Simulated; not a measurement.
**MgIn₂S₄, one structure, two calculations**

Cell: an entry of the Crystallography Open Database (COD) whose atoms were relaxed with PBE, the cell held.

```cif
data_MgIn2S4
_symmetry_space_group_name_H-M 'Fd-3m:1'
_symmetry_Int_Tables_number 227
_cell_length_a 10.6870
_cell_length_b 10.6870
_cell_length_c 10.6870
_cell_angle_alpha 90.000
_cell_angle_beta 90.000
_cell_angle_gamma 90.000
loop_
_atom_site_label
_atom_site_type_symbol
_atom_site_symmetry_multiplicity
_atom_site_Wyckoff_symbol
_atom_site_fract_x
_atom_site_fract_y
_atom_site_fract_z
Mg Mg 8 b 0.0000 0.0000 0.5000
In In 16 c 0.6250 0.6250 0.1250
S S 32 e 0.3812 0.3812 0.8812
```

One atom of each set is listed; the run and its k-mesh use a cell of 14 atoms with edges of 7.56, 7.56, 7.56 Å.

First run. Method: Kohn–Sham DFT, PBE, plane waves and PAW, scalar-relativistic, 420 eV cutoff, Γ-centred 5×5×5 k-points, Fermi–Dirac smearing 0.02 eV.

| site | V_zz (10²¹ V/m²) | η |
| --- | --- | --- |
| In | -0.72 | 0.00 |
| S | -0.055 | 0.00 |

Second run. The same atoms and settings, except that the functional is r2SCAN and the cutoff is 500 eV.

Question: Given the first result, estimate the second.

Answer: 

```tsv
site	V_zz	η	change of V_zz
In	-0.62	0.00	+0.10
S	-0.23	0.00	-0.17
```

The largest change of V_zz is on S, from -0.055 to -0.23. In per cent, |V_zz| changes by -14 on In (all sites that start above 0.5). Sites without a gradient aren't listed.

Without spin–orbit coupling (the program notes it for In) the gradients can shift by some per cent, and by up to a factor of two, as the program warns.

Time and hardware: of two timed runs behind this (inputs of 14 atoms), the shorter needed 24 s of wall time and the longer 34 s, on one thread of Intel Xeon 6975P-C (Granite Rapids). Launch command: `dft run input.yaml --threads 1 --pin off --max-ram 2560MiB --backend cpu --events-out ev --progress --plain --runs-dir out`. The hosts were shared with other jobs. The program was a development build.
